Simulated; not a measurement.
# SnS, space group Fm-3m: a G0W0 quasiparticle calculation

Computed with the program's Python interface.

`run_gw.py`
```python
"""One-shot GW for SnS."""

import warnings

import dft

warnings.simplefilter("ignore", dft.DeckWarning)

structure = (
    dft.Lattice.fcc(5.8)
    .space_group(225)
    .atom("Sn", [0.5, 0.0, 0.0])
    .atom("S", [0.0, 0.0, 0.0])
    .primitive()
)

job = (
    structure.calculation()
    .scf(tolerance=1e-10)
    .kpoints(4)
    .basis(17 * dft.Ha)
    .pseudopotentials("paw")
    .functional("LDA")
    .occupations("fixed")
    .gw(empty_bands=60, screening_cutoff=100, quasiparticle_bands=("v2", "c2"))
)
events = []
outcome = job.session().plan().execute(on_event=events.append, runs_dir="gw_run")
gw = next(e["data"] for e in events if e["event"] == "gw_qp")
top = gw["frontier_bands"]["highest_filled_band"]
for qp in gw["qp"]:
    if qp["ik"] == 0:
        print("band", qp["band"], "shift", round(qp["e_qp_ev"] - qp["eps_ks_ev"], 3), "eV, Z =", round(qp["z"], 3))
for key, label in (("eps_ks_ev", "Kohn-Sham"), ("e_qp_ev", "G0W0")):
    filled = max(qp[key] for qp in gw["qp"] if qp["band"] <= top)
    empty = min(qp[key] for qp in gw["qp"] if qp["band"] > top)
    print(f"{label} gap on the mesh: {empty - filled:.3f} eV")
print("static dielectric eigenvalues (RPA, this mesh):", [round(e, 3) for e in gw["screening"][0]["eps_tensor_eigenvalues"]])
```

```console
$ python run_gw.py
RunWarning: The pass of gw summed this state as an insulator, by the gap at the k-points of its mesh. Between them the highest filled and the lowest empty band overlap, or are closer than 0.001 eV or than the solver resolves: band 10 at 8.4438 eV, k = (0.0026, -0.0547, 0.4661), and band 11 at 8.4436 eV, k = (0.0640, 0.0312, -0.4676) (bands counted from 1, k in fractional coordinates). If the crystal is a metal, the result lacks its carriers' screening and any gap read off it is false. On a [...]
band 9 shift 0.041 eV, Z = 0.75
band 10 shift 0.041 eV, Z = 0.75
band 11 shift 0.646 eV, Z = 0.76
band 12 shift 0.646 eV, Z = 0.76
Kohn-Sham gap on the mesh: 0.645 eV
G0W0 gap on the mesh: 0.924 eV
static dielectric eigenvalues (RPA, this mesh): [24.524, 24.524, 24.524]
```
(Warnings from the package without file and line, shortened.)

Caveats:
- Energy and stress may still move on a finer k-point mesh.
- The starting cell is as deposited in a crystallographic database; the results hold for this polymorph, which needn't be the stable one.
- Mesh, empty bands and screening cutoff are small, so the quasiparticle gap isn't converged, and it is read on the mesh points alone. Spin-orbit coupling is left out, which matters for heavy elements.
- The script silences the warnings on its input, which a real study should read.
- Wall time of the script: 13 s on 1 thread of Intel(R) Xeon(R) Processor @ 2.30GHz (shared host), peak memory 0.5 GiB.
